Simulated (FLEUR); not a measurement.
# TaRu (Pm-3m) in FLEUR: notebook

Runs on TaRu. Level: LDA. Tasks: band structure, equation of state.

All numbers are computed with FLEUR MaX-R8.1 (later development tree); they aren't measurements. Logs are shortened: lines on timing, memory, paths and dates and some standing lists are left out, and cuts for length are marked.

### Step 1. The structure

It takes space group Pm-3m (No. 221, cubic). The conventional cell has a = 3.187 Å, b = 3.187 Å, c = 3.187 Å, α = 90.00°, β = 90.00°, γ = 90.00°. Around Ta (site symmetry m-3m) lie 8 Ru at 2.76 Å. Ru (site symmetry m-3m) has 8 Ta at 2.76 Å as nearest neighbours.

### Step 2. Band structure, LDA

Input file inp.xml:

```xml
<?xml version="1.0" encoding="UTF-8" standalone="no"?>
<fleurInput fleurInputVersion="0.39">
   <comment>
      TaRu                                                                                                
   </comment>
   <calculationSetup>
      <cutoffs Kmax="4.15" Gmax="12.9" GmaxXC="12.9" numbands="0"/>
      <scfLoop itmax="60" minDistance="0.00001" maxIterBroyd="15" imix="Anderson" alpha="0.05" precondParam="0.0" spinf="2.0" sdNocoIR="T"/>
      <coreElectrons ctail="T" frcor="F" kcrel="0" coretail_lmax="0"/>
      <xcFunctional name="vwn" relativisticCorrections="F"/>
      <magnetism jspins="1"/>
      <soc l_soc="F" theta="0.0" phi="0.0" spav="F"/>
      <expertModes spex="0" secvar="F"/>
      <geometryOptimization l_f="F" forcealpha="1.0" forcemix="BFGS" epsdisp="0.00001" epsforce="0.00001"/>
      <ldaU l_linMix="F" mixParam="0.05" spinf="1.0"/>
   </calculationSetup>
   <cell>
      <bzIntegration valenceElectrons="43.0" mode="hist" fermiSmearingEnergy="0.00183747">
         <kPointListSelection listName="default-1"/>
         <!-- k-points included here -->
         <xi:include xmlns:xi="http://www.w3.org/2001/XInclude" href="kpts.xml"> </xi:include>
      </bzIntegration>
      <!-- symmetry operations included here -->
      <xi:include xmlns:xi="http://www.w3.org/2001/XInclude" href="sym.xml"> </xi:include>
      <bulkLattice scale="1.0">
         <bravaisMatrix>
[... 31 lines left out ...]
         </electronConfig>
         <energyParameters s="5" p="5" d="4" f="4"/>
         <lo type="SCLO" l="0" n="4" eDeriv="0"/>
         <lo type="SCLO" l="1" n="4" eDeriv="0"/>
         <lo type="SCLO" l="1" n="4" eDeriv="1"/>
         <lo type="SCLO" l="2" n="4" eDeriv="2"/>
         <lo type="SCLO" l="3" n="4" eDeriv="2"/>
      </species>
   </atomSpecies>
   <atomGroups>
      <atomGroup species="Tantalum (Ta)">
         <relPos label="                   1">1.000/2.000 1.000/2.000 1.000/2.000</relPos>
         <force calculate="T" relaxXYZ="TTT"/>
      </atomGroup>
      <atomGroup species="Ruthenium (Ru)">
         <relPos label="                   2">.0000000000 .0000000000 .0000000000</relPos>
         <force calculate="T" relaxXYZ="TTT"/>
      </atomGroup>
   </atomGroups>
   <output dos="F" band="F" slice="F">
      <checks vchk="F" cdinf="F"/>
      <bandDOS minEnergy="-.5*Htr" maxEnergy="0.5*Htr" sigma="0.015" storeEVData="T"/>
      <vacuumDOS vacdos="F" integ="F" star="F" nstars="0" locx1="0.0" locy1="0.0" locx2="0.0" locy2="0.0" nstm="0" tworkf="0.0"/>
      <unfoldingBand unfoldBand="F" supercellX="1" supercellY="1" supercellZ="1"/>
      <plotting iplot="0" polar="F">
         <plot TwoD="T" vec1="  1.0  0.0  0.0" vec2="  0.0  1.0  0.0" vec3="  0.0  0.0  1.0" zero="  0.0  0.0  0.0" file="plot"/>
      </plotting>
      <chargeDensitySlicing numkpt="0" minEigenval="0.0" maxEigenval="0.0" nnne="0" pallst="F"/>
      <specialOutput eonly="F"/>
      <moessbauerParams electricFieldGradient="T" isomerShift="T" coreHyperfine="T" valenceHyperfine="T"/>
      <magneticCircularDichroism mcd="F" energyLo="-10.0" energyUp="0.0"/>
   </output>
  <!-- We include the file relax.xml here to enable relaxations (see documentation) -->
  <xi:include xmlns:xi="http://www.w3.org/2001/XInclude" href="relax.xml"> <xi:fallback/> </xi:include>
</fleurInput>
```

Input file crystal.txt:

```
TaRu
&input cartesian=F /
3.1870000000  0.0000000000  0.0000000000
0.0000000000  3.1870000000  0.0000000000
0.0000000000  0.0000000000  3.1870000000
1.8897261246
1.0 1.0 1.0

2
73 0.5000000000  0.5000000000  0.5000000000
44 0.0000000000  0.0000000000  0.0000000000

&kpt div1=8 div2=8 div3=8 gamma=T /
```

Input file inp.xml (bands):

```
<?xml version="1.0" encoding="UTF-8" standalone="no"?>
<fleurInput fleurInputVersion="0.39">
   <comment>
      TaRu                                                                                                
   </comment>
   <calculationSetup>
      <cutoffs Kmax="4.15" Gmax="12.9" GmaxXC="12.9" numbands="0"/>
      <scfLoop itmax="60" minDistance="0.00001" maxIterBroyd="15" imix="Anderson" alpha="0.05" precondParam="0.0" spinf="2.0" sdNocoIR="T"/>
      <coreElectrons ctail="T" frcor="F" kcrel="0" coretail_lmax="0"/>
      <xcFunctional name="vwn" relativisticCorrections="F"/>
      <magnetism jspins="1"/>
      <soc l_soc="F" theta="0.0" phi="0.0" spav="F"/>
      <expertModes spex="0" secvar="F"/>
      <geometryOptimization l_f="F" forcealpha="1.0" forcemix="BFGS" epsdisp="0.00001" epsforce="0.00001"/>
      <ldaU l_linMix="F" mixParam="0.05" spinf="1.0"/>
   </calculationSetup>
   <cell>
      <bzIntegration valenceElectrons="43.0" mode="hist" fermiSmearingEnergy="0.00183747">
         <kPointListSelection listName="path-1"/>
         <!-- k-points included here -->
         <xi:include xmlns:xi="http://www.w3.org/2001/XInclude" href="kpts.xml"> </xi:include>
      </bzIntegration>
      <!-- symmetry operations included here -->
      <xi:include xmlns:xi="http://www.w3.org/2001/XInclude" href="sym.xml"> </xi:include>
      <bulkLattice scale="1.0">
[... 32 lines left out ...]
         </electronConfig>
         <energyParameters s="5" p="5" d="4" f="4"/>
         <lo type="SCLO" l="0" n="4" eDeriv="0"/>
         <lo type="SCLO" l="1" n="4" eDeriv="0"/>
         <lo type="SCLO" l="1" n="4" eDeriv="1"/>
         <lo type="SCLO" l="2" n="4" eDeriv="2"/>
         <lo type="SCLO" l="3" n="4" eDeriv="2"/>
      </species>
   </atomSpecies>
   <atomGroups>
      <atomGroup species="Tantalum (Ta)">
         <relPos label="                   1">1.000/2.000 1.000/2.000 1.000/2.000</relPos>
         <force calculate="T" relaxXYZ="TTT"/>
      </atomGroup>
      <atomGroup species="Ruthenium (Ru)">
         <relPos label="                   2">.0000000000 .0000000000 .0000000000</relPos>
         <force calculate="T" relaxXYZ="TTT"/>
      </atomGroup>
   </atomGroups>
   <output dos="F" band="T" slice="F">
      <checks vchk="F" cdinf="F"/>
      <bandDOS minEnergy="-.5*Htr" maxEnergy="0.5*Htr" sigma="0.015" storeEVData="T"/>
      <vacuumDOS vacdos="F" integ="F" star="F" nstars="0" locx1="0.0" locy1="0.0" locx2="0.0" locy2="0.0" nstm="0" tworkf="0.0"/>
      <unfoldingBand unfoldBand="F" supercellX="1" supercellY="1" supercellZ="1"/>
      <plotting iplot="0" polar="F">
         <plot TwoD="T" vec1="  1.0  0.0  0.0" vec2="  0.0  1.0  0.0" vec3="  0.0  0.0  1.0" zero="  0.0  0.0  0.0" file="plot"/>
      </plotting>
      <chargeDensitySlicing numkpt="0" minEigenval="0.0" maxEigenval="0.0" nnne="0" pallst="F"/>
      <specialOutput eonly="F"/>
      <moessbauerParams electricFieldGradient="T" isomerShift="T" coreHyperfine="T" valenceHyperfine="T"/>
      <magneticCircularDichroism mcd="F" energyLo="-10.0" energyUp="0.0"/>
   </output>
  <!-- We include the file relax.xml here to enable relaxations (see documentation) -->
  <xi:include xmlns:xi="http://www.w3.org/2001/XInclude" href="relax.xml"> <xi:fallback/> </xi:include>
</fleurInput>
```

Potentials or basis: all-electron, FLAPW.

On the command line:

```
$ inpgen -f crystal.txt -profile fastHighL
$ # inp.xml edited to the form shown
$ fleur_MPI
$ fleur_MPI   # second run, on inp.xml (bands)
```

What it wrote:

```text
Welcome to FLEUR        (www.flapw.de)
      MaX-Release 8.1          (www.max-centre.eu)

 ========== k-point set info ==========
 Selected k-point list: default-1
 k-point list type: mesh
 8 x 8 x 8
 Number of k points: 35

 ------------Calculation Setup---------------------------
 Number of MPI-tasks      :            1
 Number of PE/node        :            1
 Number of OMP-threads    :            1
 Most efficient MPI parallelization for:
           1           5           7          35
 Additional eigenvalue parallelization possible
 Number of basis functions:          350
 Approximate size of matrices (H+S) per k-point:         0.002 GB
 --------------------------------------------------------
 Iteration:     1   Distance:      20.19856441 me/bohr^3
 Iteration:     2   Distance:      15.51789083 me/bohr^3
 Iteration:     3   Distance:       9.24562355 me/bohr^3
 Iteration:     4   Distance:       5.32010438 me/bohr^3
 Iteration:     5   Distance:       4.45721991 me/bohr^3
 Iteration:     6   Distance:       1.54076530 me/bohr^3
 Iteration:     7   Distance:       2.62402447 me/bohr^3
 Iteration:     8   Distance:       0.31131400 me/bohr^3
 Iteration:     9   Distance:       0.31880362 me/bohr^3
 Iteration:    10   Distance:       0.04680767 me/bohr^3
 Iteration:    11   Distance:       0.02651072 me/bohr^3
 Iteration:    12   Distance:       0.00899978 me/bohr^3
 Iteration:    13   Distance:       0.00164213 me/bohr^3
 Iteration:    14   Distance:       0.00045496 me/bohr^3
 Iteration:    15   Distance:       0.00002700 me/bohr^3
 Iteration:    16   Distance:       0.00002289 me/bohr^3
 Iteration:    17   Distance:       0.00001391 me/bohr^3
 Iteration:    18   Distance:       0.00000777 me/bohr^3

 ********************************************************************
 Run finished successfully
 Stop message:
   all done
 ********************************************************************
```

It took 56 s on 1 thread of AMD EPYC 7R43 (Zen 3), shared host; peak memory 0.05 GiB.

What came out:

```
Free energy                                           : -548157.3417 eV
Band gap along the path                               : none (metal or under the smearing width)
Valence electrons inside the program's atomic spheres : Ta 24.68; Ru 14.29 (radii Ta 2.47, Ru 2.36 bohr)
```

Levels at the corners of the path, in eV from the Fermi level:
```csv
point,band 19,band 20,band 21,band 22,band 23,band 24
Γ,-2.32,-2.32,-2.32,0.97,0.97,3.97
X,-2.32,-2.30,-2.30,-1.33,-0.05,-0.05
M,-3.99,-0.35,0.07,0.59,0.59,1.58
Γ,-2.32,-2.32,-2.32,0.97,0.97,3.97
R,-2.91,-2.91,-2.91,-0.27,-0.27,4.14
X,-2.32,-2.30,-2.30,-1.33,-0.05,-0.05
M,-3.99,-0.35,0.07,0.59,0.59,1.58
R,-2.91,-2.91,-2.91,-0.27,-0.27,4.14
```

Core levels (eV from the Fermi level):
```
atom                                                                                                                                                                                                          levels
1 Ta  1s1/2 -67218.4, 2s1/2 -11539.0, 2p1/2 -11030.5, 2p3/2 -9761.6, 3s1/2 -2639.5, 3p1/2 -2413.1, 3p3/2 -2140.0, 4s1/2 -534.0, 3d3/2 -1756.8, 3d5/2 -1697.3, 4p1/2 -440.7, 4p3/2 -377.6, 4d3/2 -224.1, 4d5/2 -212.5
2 Ru                                                                               1s1/2 -21893.9, 2s1/2 -3145.4, 2p1/2 -2908.1, 2p3/2 -2777.4, 3s1/2 -550.7, 3p1/2 -458.6, 3p3/2 -436.4, 3d3/2 -272.7, 3d5/2 -268.3
```

Caveat: spin-orbit coupling is left out, which moves the levels of the heavy elements.

### Step 3. Equation of state, LDA, 15.21 Å³/atom (volume scaled by 0.94)

Changes to inp.xml since step 2:

```diff
@@ -6,3 +6,3 @@
    <calculationSetup>
-      <cutoffs Kmax="4.15" Gmax="12.9" GmaxXC="12.9" numbands="0"/>
+      <cutoffs Kmax="4.28" Gmax="13.3" GmaxXC="13.3" numbands="0"/>
       <scfLoop itmax="60" minDistance="0.00001" maxIterBroyd="15" imix="Anderson" alpha="0.05" precondParam="0.0" spinf="2.0" sdNocoIR="T"/>
@@ -24,3 +24,3 @@
       <xi:include xmlns:xi="http://www.w3.org/2001/XInclude" href="sym.xml"> </xi:include>
-      <bulkLattice scale="1.0">
+      <bulkLattice scale="0.9795861087">
          <bravaisMatrix>
@@ -34,3 +34,3 @@
       <species name="Tantalum (Ta)" element="Ta" atomicNumber="73">
-         <mtSphere radius="2.47" gridPoints="817" logIncrement="0.016"/>
+         <mtSphere radius="2.4" gridPoints="817" logIncrement="0.016"/>
          <atomicCutoffs lmax="10" lnonsphr="10"/>
@@ -49,3 +49,3 @@
       <species name="Ruthenium (Ru)" element="Ru" atomicNumber="44">
-         <mtSphere radius="2.36" gridPoints="781" logIncrement="0.016"/>
+         <mtSphere radius="2.29" gridPoints="781" logIncrement="0.016"/>
          <atomicCutoffs lmax="9" lnonsphr="9"/>
```

Potentials or basis: all-electron, FLAPW.

On the command line:

```
$ inpgen -f crystal.txt -profile fastHighL
$ # inp.xml edited to the form shown
$ fleur_MPI
```

What it wrote:

```text
Welcome to FLEUR        (www.flapw.de)
      MaX-Release 8.1          (www.max-centre.eu)

 ========== k-point set info ==========
 Selected k-point list: default-1
 k-point list type: mesh
 8 x 8 x 8
 Number of k points: 35

 ------------Calculation Setup---------------------------
 Number of MPI-tasks      :            1
 Number of PE/node        :            1
 Number of OMP-threads    :            1
 Most efficient MPI parallelization for:
           1           5           7          35
 Additional eigenvalue parallelization possible
 Number of basis functions:          356
 Approximate size of matrices (H+S) per k-point:         0.002 GB
 --------------------------------------------------------
 Iteration:     1   Distance:      21.10281712 me/bohr^3
 Iteration:     2   Distance:      16.28877302 me/bohr^3
 Iteration:     3   Distance:       9.31671430 me/bohr^3
 Iteration:     4   Distance:       5.34578068 me/bohr^3
 Iteration:     5   Distance:       4.65667436 me/bohr^3
 Iteration:     6   Distance:       1.52179474 me/bohr^3
 Iteration:     7   Distance:       1.66201123 me/bohr^3
 Iteration:     8   Distance:       0.26466139 me/bohr^3
 Iteration:     9   Distance:       0.39061672 me/bohr^3
 Iteration:    10   Distance:       0.03545148 me/bohr^3
 Iteration:    11   Distance:       0.00890423 me/bohr^3
 Iteration:    12   Distance:       0.00761279 me/bohr^3
 Iteration:    13   Distance:       0.00061917 me/bohr^3
 Iteration:    14   Distance:       0.00039252 me/bohr^3
 Iteration:    15   Distance:       0.00004069 me/bohr^3
 Iteration:    16   Distance:       0.00002664 me/bohr^3
 Iteration:    17   Distance:       0.00001585 me/bohr^3
 Iteration:    18   Distance:       0.00001009 me/bohr^3
 Iteration:    19   Distance:       0.00000189 me/bohr^3

 ********************************************************************
 Run finished successfully
 Stop message:
   all done
 ********************************************************************
```

It took 51 s on 1 thread of AMD EPYC 7R43 (Zen 3), shared host; peak memory 0.08 GiB.

Results:

```yaml
Free_energy: -548157.4448 eV
Band_gap_on_the_k_mesh: none (metal or under the smearing width)
Valence_electrons_inside_the_program's_atomic_spheres: Ta 24.57; Ru 14.12 (radii Ta 2.4, Ru 2.29 bohr)
```

### Step 4. Equation of state, LDA, 15.54 Å³/atom (volume scaled by 0.96)

Changes to inp.xml since step 3:

```diff
@@ -24,3 +24,3 @@
       <xi:include xmlns:xi="http://www.w3.org/2001/XInclude" href="sym.xml"> </xi:include>
-      <bulkLattice scale="0.9795861087">
+      <bulkLattice scale="0.9864848297">
          <bravaisMatrix>
```

On the command line:

```
$ inpgen -f crystal.txt -profile fastHighL
$ # inp.xml edited to the form shown
$ fleur_MPI
```

It took 64 s on 1 thread of AMD EPYC 7R43 (Zen 3), shared host; peak memory 0.08 GiB.

The run converged. Its results:

| Property | Result |
| --- | --- |
| Free energy | -548157.4309 eV |
| Band gap on the k mesh | none (metal or under the smearing width) |
| Valence electrons inside the program's atomic spheres | Ta 24.53; Ru 14.09 (radii Ta 2.4, Ru 2.29 bohr) |

### Step 5. Equation of state, LDA, 16.19 Å³/atom

Changes to inp.xml since step 4:

```diff
@@ -24,3 +24,3 @@
       <xi:include xmlns:xi="http://www.w3.org/2001/XInclude" href="sym.xml"> </xi:include>
-      <bulkLattice scale="0.9864848297">
+      <bulkLattice scale="1.0000000000">
          <bravaisMatrix>
```

On the command line:

```
$ inpgen -f crystal.txt -profile fastHighL
$ # inp.xml edited to the form shown
$ fleur_MPI
```

Wall time 52 s (1 thread of AMD EPYC 7R43 (Zen 3), shared host); peak memory 0.08 GiB.

It converged, with:

* Free energy: -548157.3405 eV
* Band gap on the k mesh: none (metal or under the smearing width)
* Valence electrons inside the program's atomic spheres: Ta 24.45; Ru 14.03 (radii Ta 2.4, Ru 2.29 bohr)

### Step 6. Equation of state, LDA, 16.83 Å³/atom (volume scaled by 1.04)

Changes to inp.xml since step 5:

```diff
@@ -24,3 +24,3 @@
       <xi:include xmlns:xi="http://www.w3.org/2001/XInclude" href="sym.xml"> </xi:include>
-      <bulkLattice scale="1.0000000000">
+      <bulkLattice scale="1.0131594038">
          <bravaisMatrix>
```

Potentials or basis: all-electron, FLAPW.

On the command line:

```
$ inpgen -f crystal.txt -profile fastHighL
$ # inp.xml edited to the form shown
$ fleur_MPI
```

It took 59 s on 1 thread of AMD EPYC 7R43 (Zen 3), shared host; peak memory 0.08 GiB.

The run converged. Its results:

```yaml
Free_energy: -548157.1801 eV
Band_gap_on_the_k_mesh: none (metal or under the smearing width)
Valence_electrons_inside_the_program's_atomic_spheres: Ta 24.38; Ru 13.98 (radii Ta 2.4, Ru 2.29 bohr)
```

### Step 7. Equation of state, LDA, 17.16 Å³/atom (volume scaled by 1.06)

Changes to inp.xml since step 6:

```diff
@@ -24,3 +24,3 @@
       <xi:include xmlns:xi="http://www.w3.org/2001/XInclude" href="sym.xml"> </xi:include>
-      <bulkLattice scale="1.0131594038">
+      <bulkLattice scale="1.0196128224">
          <bravaisMatrix>
```

On the command line:

```
$ inpgen -f crystal.txt -profile fastHighL
$ # inp.xml edited to the form shown
$ fleur_MPI
```

Run time: 53 s. Hardware: 1 thread of AMD EPYC 7R43 (Zen 3), shared host; peak memory 0.08 GiB.

The run converged. Its results:

| Property | Result |
| --- | --- |
| Free energy | -548157.0786 eV |
| Band gap on the k mesh | none (metal or under the smearing width) |
| Valence electrons inside the program's atomic spheres | Ta 24.35; Ru 13.95 (radii Ta 2.4, Ru 2.29 bohr) |

### Step 8. Equation of state, LDA

No new run: the results of the series are fitted here.

Results:

```
Equilibrium volume : 15.19 Å³/atom (rough: see the caveat)
Bulk modulus       : 286 GPa (rough)
```

Energy against volume, from the lowest point:
```
volume (Å³/atom)  energy (meV/atom)
          15.214               0.00
          15.538               6.96
          16.185              52.17
          16.833             132.39
          17.156             183.12
```

Caveat: the minimum lies near or beyond the end of the volumes run.
